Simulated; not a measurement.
**BaIn₂Pt₂: computed properties**

Method: DFT r2SCAN, scalar-relativistic, plane waves, PAW.

Settings: cutoff 500 eV, Γ-centred mesh 12×12×12 on the computed 5-atom cell, Gaussian smearing of 0.10 eV; no spin polarisation.

The structure is relaxed at this level of theory with its symmetry kept. Whether it is the stable form of this composition wasn't checked.

```cif
data_structure
_symmetry_space_group_name_H-M 'P 1'
_symmetry_Int_Tables_number 1
_cell_length_a 6.6674
_cell_length_b 6.6674
_cell_length_c 6.6674
_cell_angle_alpha 139.982
_cell_angle_beta 139.982
_cell_angle_gamma 57.881
_cell_volume 121.47
loop_
_atom_site_label
_atom_site_type_symbol
_atom_site_fract_x
_atom_site_fract_y
_atom_site_fract_z
_atom_site_occupancy
Ba1 Ba 0.00000 0.00000 0.00000 1
In1 In 0.75000 0.25000 0.50000 1
In2 In 0.25000 0.75000 0.50000 1
Pt1 Pt 0.38406 0.38406 0.00000 1
Pt2 Pt 0.61594 0.61594 0.00000 1
```

* Space group: I4/mmm (No. 139)
* Volume per atom: 163.9 bohr³
* Formation energy from the elements' standard states (uncorrected): -0.789 eV/atom
* Generalised Kohn–Sham band gap: none (metal)
* Density of states at the Fermi level: 2.93 states/eV per cell
* Löwdin character within 0.5 eV of the Fermi level: In 5p 48 %, Pt 5d 23 %, In 5s 8 %, unprojected 12 %
* Bulk modulus: 83 GPa
* Its pressure derivative: 5.1
* Bader charges (e): Ba (1 in the cell) 1.33, In (2 in the cell) 0.53, Pt (2 in the cell) -1.19

Spin-orbit coupling is left out, which matters for the bands of heavy elements.

Cost: 6 runs of about 19 core-minutes in all, on Intel Xeon 6975P-C (Granite Rapids) (shared hosts).